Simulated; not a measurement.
# Zn2SeS (P-4m2): reference runs

Reference runs on Zn2SeS: the cell as given and a disturbed copy.

All numbers are computed with an electronic-structure code; they aren't measurements. Logs are shortened: lines on timing, memory, paths and dates and some standing lists are left out, and cuts for length are marked.

### Step 1. The crystal as given

The structure is tetragonal, space group P-4m2 (No. 115). The conventional cell has a = 3.909 Å, b = 3.909 Å, c = 5.522 Å, α = 90.00°, β = 90.00°, γ = 90.00°. Around Se (site symmetry -4m2) lie 4 Zn at 2.44 Å. Zn (site symmetry 2mm) is surrounded by 2 S at 2.35 Å and 2 Se at 2.44 Å. S (site symmetry -4m2) has 4 Zn at 2.35 Å as nearest neighbours.

The cell comes from a database or a generator and needn't be the stable form of this composition.

### Step 2. Single point, PBEsol

File input.yaml:

```yaml
crystal:
  lattice:
    - [3.90928706, 0.0, 0.0]
    - [0.0, 3.90928706, 0.0]
    - [0.0, 0.0, 5.52211514]
  atoms:
    - { symbol: Se, position: [0.0, 0.0, 0.5] }
    - { symbol: Zn, position: [0.0, 0.5, 0.23693637] }
    - { symbol: Zn, position: [0.5, 0.0, 0.76306363] }
    - { symbol: S, position: [0.5, 0.5, 0.0] }
hamiltonian:
  xc: pbesol
  pseudopotentials: { kind: paw }
kpoints:
  mp_grid: { grid: [7, 7, 5] }
scf:
  occupations: { method: fermi_dirac, width: 0.05 }
output:
  forces: true
  stress: true
  eigenvalues: true
```

Potentials or basis: built-in PAW.

On the command line:

```bash
> dft run input.yaml --threads 2 --pin off --max-ram 5632MiB --backend cpu --events-out ev --progress --plain --runs-dir out
```

Log:

```text
Warning: RAYON_NUM_THREADS=2 ignored (pool sized by the plan → 2); use --threads N
Engine: dft, aarch64-unknown-linux-gnu
Pseudopotentials: kind: paw
Pseudopotential: Se, paw, valence charge 16, recommended cutoff 420 eV (normal), Se.paw
Pseudopotential: Zn, paw, valence charge 12, recommended cutoff 420 eV (normal), Zn.paw
Pseudopotential: S, paw, valence charge 6, recommended cutoff 420 eV (normal), S.paw
Functional definition: PBEsol
  exchange = pbesol_x
  correlation = pbesol_c
Crystal: 4 atoms, lattice volume = 84.392 Å³
Basis set: ecut = 420 eV, 1675 PW (Γ), exchange–correlation on 54×54×80 points (8 copies of the dense FFT grid, shifted against one another)
Bands: 28, of which v1, the nominal top of the filled ones, is band 23 counted from 1 (22 counted from 0)
Symmetry: 8 space group operations
Space group: P-4m2 (ITA 115), of the structure as read, at distance tolerance 4.4e-5 Å
k-points: 30 of 245 (time reversal used)
Non-local potential: Se, projectors of the file, l = 0: 2, l = 1: 2, l = 2: 3, l = 3: 1
Non-local potential: Zn, projectors of the file, l = 0: 2, l = 1: 2, l = 2: 3, l = 3: 1
Non-local potential: S, projectors of the file, l = 0: 2, l = 1: 2, l = 2: 2
PAW form: soft (Blöchl's): semilocal exchange-correlation on the pseudo side does not see the compensation charge
PAW frozen core: Se, regenerated for the run's functional, and the local potential with it (the file was generated under x = pbe(κ = 0.804, μ = 0.2195149727645171), c = pbe(β = 0.06672455060314922))
PAW frozen core: Zn, regenerated for the run's functional, and the local potential with it (the file was generated under x = pbe(κ = 0.804, μ = 0.2195149727645171), c = pbe(β = 0.06672455060314922))
PAW frozen core: S, regenerated for the run's functional, and the local potential with it (the file was generated under x = pbe(κ = 0.804, μ = 0.2195149727645171), c = pbe(β = 0.06672455060314922))
PAW one-centre angular grid: Se, 590 points (default); XC on 64 Gauss nodes
PAW one-centre angular grid: Zn, 590 points (default); XC on 64 Gauss nodes
PAW one-centre angular grid: S, 110 points (default); XC on 64 Gauss nodes
Initial density: superposition of atomic densities (neutral atoms: chi_scale 0, normalization atom), corrected by the library's trained network
Initial wavefunctions: pseudopotential atomic-orbital guess
Functional: x = pbesol(κ = 0.804, μ = 0.12345679012345678), c = pbesol(β = 0.046)
SCF iter   1: F=—  HF=-12873.857464 eV  |F-HF|=—  |Δ(HF+E_count)|=         —  Δρ=4.76e-3  dr2=2.23e-2  ethr=1.77e-3  ⟨swp⟩=5.9  Hψ=3851  notcnv=0
preconditioner: auto → Resta (q_TF=auto, 2.466 Å⁻¹)  ε∞=6.0  [insulator: Δε(μ)=1.456 eV  Ē_g=10.838 eV  σ=0.050 eV  W_gap=1.00  n_scr=20 (ndim 8)  ℏωp=24.3 eV  f_vac=0.070  D(μ)=0.00/eV (n_scr^D=0)  ε∞_Penn≈6.0]
SCF iter   2: F=—  HF=-12873.851111 eV  |F-HF|=—  |Δ(HF+E_count)|=   6.35e-3  Δρ=1.74e-3  dr2=4.71e-3  ethr=4.86e-5  ⟨swp⟩=2.0  Hψ=1637  notcnv=0  defer=6
SCF iter   3: F=—  HF=-12873.850274 eV  |F-HF|=—  |Δ(HF+E_count)|=   8.37e-4  Δρ=1.34e-3  dr2=1.11e-3  ethr=1.02e-5  ⟨swp⟩=2.0  Hψ=1323  notcnv=0  defer=6
SCF iter   4: F=—  HF=-12873.849908 eV  |F-HF|=—  |Δ(HF+E_count)|=   3.66e-4  Δρ=3.89e-4  dr2=1.47e-4  ethr=2.42e-6  ⟨swp⟩=2.0  Hψ=1213  notcnv=0  defer=6
SCF iter   5: F=—  HF=-12873.849969 eV  |F-HF|=—  |Δ(HF+E_count)|=   6.08e-5  Δρ=1.04e-4  dr2=1.46e-5  ethr=3.21e-7  ⟨swp⟩=2.9  Hψ=1350  notcnv=0  defer=6
SCF iter   6: F=—  HF=-12873.849953 eV  |F-HF|=—  |Δ(HF+E_count)|=   1.56e-5  Δρ=3.92e-5  dr2=1.32e-6  ethr=3.18e-8  ⟨swp⟩=2.0  Hψ=1353  notcnv=0  defer=6
SCF iter   7: F=—  HF=-12873.849955 eV  |F-HF|=—  |Δ(HF+E_count)|=   1.57e-6  Δρ=1.01e-5  dr2=1.13e-7  ethr=2.87e-9  ⟨swp⟩=2.0  Hψ=1501  notcnv=0  defer=6
SCF iter   8: F=-12873.849955 eV  HF=-12873.849955 eV  |F-HF|=6.04e-9  |Δ(HF+E_count)|=   8.96e-8  Δρ=4.66e-6  dr2=1.55e-8  ethr=2.17e-10  ⟨swp⟩=8.9  Hψ=3918  notcnv=0
SCF 1 converged in 8 iterations: F = -12873.849955 eV  dr2 = 1.55e-8
SCF converged after 8 iterations
Free energy (F): -12873.849955 eV
Harris-Foulkes:  -12873.849955 eV  (|F-HF|=6.04e-9)
Internal energy: -12873.849955 eV  (E = F + TS)
E sigma→0 (E₀):  -12873.849955 eV
Fermi energy:    7.108509 eV
--- Per-component energies (eV) ---
  E_band       = -381.634753
  E_kinetic    = 488.102792
  E_local      = -6587.378659  (includes V_loc(G=0)·N_el)
  E_nonlocal   = 666.725433
  E_hartree    = 2960.587311
  E_xc         = -470.732668
  E_vxc        = -290.430857  (∫ρ·V_xc dr)
  E_paw        = -6034.134164  (= ΣΔE_a)
  E_vpaw       = -579.835304  (= ΣTr[D̂ρ^β])
  E_aug_tail   = -0.001257  (compensation charges beyond the density's cutoff)
  E_ewald      = -3899.683853
  E_core_change = 2.665110  (= ΣΔE_core)
  E_smearing   = -0.000000  (= −TS)
  E_closure    = 0.000000  (closes the sum)
  Σ components = -12873.849955   (vs F -12873.849955, Δ=0.00e0)
--- Forces (eV/Å), atoms counted from 1 ---
  atom   1  Se     0.00000000     0.00000000     0.00000000
  atom   2  Zn    -0.00000000     0.00000000    -0.00568571
  atom   3  Zn    -0.00000000     0.00000000     0.00568571
  atom   4  S      0.00000000     0.00000000     0.00000000
  max |Σ_I F_I| component: 4.51e-17 eV/Å
--- Stress (GPa, compression-positive) ---
       -1.209849       0.000000      -0.000000
        0.000000      -1.209849       0.000000
       -0.000000       0.000000      -1.173106
  P = ⅓ Tr σ = -1.1976 GPa (-11.976 kbar)
--- Band table (eV; the first three rows and the last of 30) ---
  k-point 0: bands = ["-40.4267", "-40.4267", "-40.4256", "-40.4153", "-40.4105", "-6.9687", "-5.7928", "-0.2453", "-0.2136", "-0.2136", "-0.1728", "0.0956", "0.0956", "0.2267", "0.2268", "0.2920", "0.4324", "1.5659", "3.9873", "3.9873", "6.2700", "6.3313", "6.3313", "7.8201", "9.3394", "9.9106", "12.2977", "12.2977"]
  k-point 1: bands = ["-40.4267", "-40.4267", "-40.4256", "-40.4153", "-40.4105", "-6.8728", "-5.9258", "-0.2524", "-0.1928", "-0.1928", "-0.1858", "0.0605", "0.0605", "0.2146", "0.2322", "0.2866", "0.3086", "2.0103", "4.1507", "4.1507", "5.3696", "6.0585", "6.0585", "8.7803", "9.5493", "10.0870", "11.8092", "12.7255"]
  k-point 2: bands = ["-40.4267", "-40.4267", "-40.4256", "-40.4153", "-40.4105", "-6.6083", "-6.2490", "-0.2652", "-0.2114", "-0.1394", "-0.1394", "-0.0156", "-0.0156", "0.1804", "0.2246", "0.2445", "0.2743", "2.9553", "4.1106", "4.5511", "4.5511", "5.5001", "5.5001", "9.8496", "10.2712", "10.3697", "10.9508", "13.7998"]
  k-point 29: bands = ["-40.4268", "-40.4268", "-40.4254", "-40.4147", "-40.4106", "-5.8403", "-5.7977", "-0.1115", "-0.1081", "-0.0018", "0.0501", "0.1470", "0.1655", "0.2276", "0.2348", "0.4969", "0.5541", "1.5576", "1.6464", "3.1395", "3.4216", "3.9667", "4.1176", "10.8371", "11.3886", "11.6686", "12.1741", "13.3602"]
```

Run time: 3.1 s. Hardware: 2 threads of Arm Neoverse V2, shared host; peak memory 0.35 GiB.

Results:

- Free energy: -12873.8500 eV
- Pressure: -1.2 GPa
- Largest force: 0.006 eV/Å
- Band gap on the k mesh: 1.49 eV, direct

Forces on the atoms (eV/Å):
```
Se   0.000  0.000  0.000
Zn   0.000  0.000 -0.006
Zn   0.000  0.000  0.006
S    0.000  0.000  0.000
```

Levels at points of the mesh, in eV from the valence-band top:
```
           k point  band 19  band 20  band 21  band 22  band 23  band 24  band 25  band 26  band 27  band 28
(0.00, 0.00, 0.00)    -2.34    -2.34    -0.06     0.00     0.00     1.49     3.01     3.58     5.97     5.97
```

Caveat: odd divisions of the mesh miss points on the zone boundary, where band edges often lie, so the gap on the mesh can be too wide; the PAW data sets come from PBE, with cores solved anew for the run's functional, which leaves a small shift of forces and pressure.

### Step 3. Single point, PBEsol (atoms moved at random, drawn with an rms of 0.05 Å)

File input.yaml:

```yaml
crystal:
  lattice:
    - [3.90928706, 0.0, 0.0]
    - [0.0, 3.90928706, 0.0]
    - [0.0, 0.0, 5.52211514]
  atoms:
    - { symbol: Se, position: [-0.006187, -0.008861, 0.504522] }
    - { symbol: Zn, position: [0.004544, 0.488866, 0.238326] }
    - { symbol: Zn, position: [0.504776, -0.004189, 0.759409] }
    - { symbol: S, position: [0.498494, 0.50406, 0.010046] }
hamiltonian:
  xc: pbesol
  pseudopotentials: { kind: paw }
kpoints:
  mp_grid: { grid: [7, 7, 5] }
scf:
  occupations: { method: fermi_dirac, width: 0.05 }
output:
  forces: true
  stress: true
  eigenvalues: true
```

Potentials or basis: built-in PAW.

On the command line:

```bash
> dft run input.yaml --threads 2 --pin off --max-ram 5632MiB --backend cpu --events-out ev --progress --plain --runs-dir out
```

Run time: 12 s. Hardware: 2 threads of Arm Neoverse V2, shared host; peak memory 0.49 GiB.

The run converged. Its results:

- Free energy: -12873.8215 eV
- Pressure: -1.0 GPa
- Largest force: 0.508 eV/Å
- Band gap on the k mesh: 1.47 eV, direct

Forces in eV/Å, atoms in the order of the input:
```
Se   0.313  0.033 -0.130
Zn  -0.149  0.053  0.118
Zn  -0.289  0.126  0.399
S    0.125 -0.211 -0.387
```

Stress tensor (GPa, compression positive):
```
-0.15  0.01 -0.81
 0.01 -1.96 -0.27
-0.81 -0.27 -1.03
```

Levels at points of the mesh, in eV from the valence-band top:
```tsv
k point	band 20	band 21	band 22	band 23	band 24	band 25	band 26	band 27
(0.00, 0.00, 0.00)	-2.33	-0.13	-0.05	0.00	1.47	2.95	3.58	5.91
```

Caveat: odd divisions of the mesh miss points on the zone boundary, where band edges often lie, so the gap on the mesh can be too wide; the PAW data sets come from PBE, with cores solved anew for the run's functional, which leaves a small shift of forces and pressure.
